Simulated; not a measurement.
SrH₃Pd, space group Pm-3m, a scan of one input key

Program: the DFT code, driven from Python.

Input file `POSCAR`:
```text
SrH3Pd
1.0
   3.82819304    0.00000000    0.00000000
   0.00000000    3.82819304    0.00000000
   0.00000000    0.00000000    3.82819304
Sr H Pd
1 3 1
Direct
   0.50000000    0.50000000    0.50000000
   0.50000000    0.00000000    0.00000000
   0.00000000    0.50000000    0.00000000
   0.00000000    0.00000000    0.50000000
   0.00000000    0.00000000    0.00000000
```

The cells in order, each with its output:

**Cell 1**
```python
import dft as az
from ase.io import read
from tabulate import tabulate
```

**Cell 2**
```python
atoms = read("POSCAR", format="vasp")
xtal = az.Crystal.from_ase(atoms)
```

**Cell 3**
```python
[site.symbol for site in xtal.resolved().sites]
```
Output:
```text
['Sr', 'H', 'H', 'H', 'Pd']
```

**Cell 4**
```python
calculation = (
    xtal.calculation()
    .occupations("Fermi-Dirac", width=10 * az.meV)
    .functional("PBEsol")
    .pseudopotentials("paw")
    .basis(630)
    .kpoints(4, shift=0.5)
    .band_table()
)
typed = calculation.input()
rows = []
for value in [2, 5, 10]:
    edited = typed.set(az.key.scf.mixing.ndim, value)
    report = az.Session.from_dict(edited).plan().execute().report
    rows.append((value, report["free_energy_ev"], report["n_iterations"], len(report["eigenvalues_ev"][0]) if "eigenvalues_ev" in report else 0))
print(tabulate(rows, headers=["history", "F eV", "iterations", "bands listed"], floatfmt=".4f", tablefmt="pipe"))
print(edited.to_yaml())
```
Output:
```text
|   history |        F eV |   iterations |   bands listed |
|----------:|------------:|-------------:|---------------:|
|         2 | -10448.7164 |           11 |             20 |
|         5 | -10448.7164 |            7 |             20 |
|        10 | -10448.7164 |            6 |             20 |
crystal:
  lattice:
    - [3.82819304, 0.0, 0.0]
    - [0.0, 3.82819304, 0.0]
    - [0.0, 0.0, 3.82819304]
  atoms:
    - { symbol: Sr, position: [0.5, 0.5, 0.5] }
    - { symbol: H, position: [0.5, 0.0, 0.0] }
    - { symbol: H, position: [0.0, 0.5, 0.0] }
    - { symbol: H, position: [0.0, 0.0, 0.5] }
    - { symbol: Pd, position: [0.0, 0.0, 0.0] }
basis:
  ecutwfc: 630.0
kpoints:
  mp_grid:
    grid: [4, 4, 4]
    shift: [0.5, 0.5, 0.5]
hamiltonian:
  xc: pbesol
  pseudopotentials:
    kind: paw
scf:
  occupations:
    method: fermi_dirac
    width: 0.01
  mixing:
    ndim: 10
output:
  eigenvalues: true
```

What to keep in mind:
- The settings weren't tested for convergence.
- Spin is left out of this run.
- The mesh is modest for a metal, so energies can be off by several to tens of meV an atom and pressures by half a GPa or more; differences at equal mesh fare better.
- The structure comes from a database of computed cells and needn't be a stable or known phase.
- Hardware and time: 3.1 s on 1 thread of Arm Neoverse V2, with other jobs on the host, peak memory 0.41 GiB.

(Lines on the test bed's own set-up are left out of the output.)
